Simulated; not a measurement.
**Stress against strain in CuCl**

```
CELL_PARAMETERS angstrom
0.00000 2.71010 2.71010
2.71010 0.00000 2.71010
2.71010 2.71010 0.00000
ATOMIC_POSITIONS crystal
Cu 0.00000 0.00000 0.00000
Cl 0.75000 0.75000 0.75000
```

Atoms are numbered in the order listed.

The geometry is COD entry 9013925, unchecked; take it as a test cell.

Computed with an electronic-structure code, DFT, LDA, all-electron LAPW, scalar-relativistic.

Sampling and basis: a Γ-centred 13×13×13 k mesh, Fermi–Dirac smearing of 0.05 eV, basis error target 0.25 meV/atom, no spin polarisation.

The strain is applied along the Cartesian axes of the cell as listed (γ is the engineering shear, twice εxy = εyz = εzx). Fractional coordinates are held (clamped ions).

σ is the change of stress from the unstrained cell, whose pressure is -6.57 GPa (positive in compression); in σ tension is positive, so slopes are stress–strain coefficients at that pressure.

Only quantities that a quadratic follows smoothly over the whole series are listed; rougher ones are left out.

```tsv
γ	σxy (GPa)
-0.0200	-0.68
-0.0100	-0.33
0.0000	0.00
0.0200	0.62
```

**Question.** Fit the series and read off the stiffness at zero strain.

**Answer.** Least-squares fits y = p0 + p1 x + p2 x² to the rows give σxy (GPa): p1 = 32.5, p2 = -77. So C44 (clamped ions) = 32 GPa.

**Question.** One run, at γ = 0.0100, is withheld. Predict its row.

**Answer.** The fits give 0.32; the run gave 0.32.

Run times: 5 timed runs behind this (inputs of 2 atoms) needed 41 to 98 s of wall time each (median 97 s), on one thread of Arm Neoverse V2. Launch command: `dft run input.yaml --threads 1 --pin off --max-ram 3072MiB --backend cpu --events-out ev --progress --plain --runs-dir out`. The hosts were shared, and the program was a development build.
